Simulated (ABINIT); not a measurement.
The system is NbRu.

```xyz
2
Lattice="3.0000 0.0000 0.0000 0.0000 3.0000 0.0000 0.0000 0.0000 3.3800" Properties=species:S:1:pos:R:3 pbc="T T T"
Ru    1.5000    1.5000    1.6900
Nb    0.0000    0.0000    0.0000
```

Base run:

* Program: ABINIT 10.8.3 (patched build)
* Functional: PW91
* Potentials or basis: JTH PAW PBE v2.0
* Cutoff: 517 eV
* k mesh: 9 × 9 × 8
* Occupations: fermi-dirac, width 0.05 eV
* Spin: no spin polarisation

Its results: band gap on the k mesh none (metal or under the smearing width); pressure 12.9 GPa.

**Question.** The run is repeated on the same cell with these changes: functional from PW91 to revPBE. What comes out?

**Answer.** Band gap on the k mesh none (metal or under the smearing width); pressure 15.2 GPa.

revPBE binds less tightly than PW91, so the same cell stands under more pressure.

Caveats: the PAW data sets were made with another functional, which shifts forces and pressure a little.

Wall times with 2 atoms in the input: revPBE single point, 41 s; PW91 single point, 46 s. They ran on one thread of Arm Neoverse V1. Launch command: `abinit run.abi > log 2>&1`. This isn't a like-for-like benchmark. The hosts were shared with other jobs.
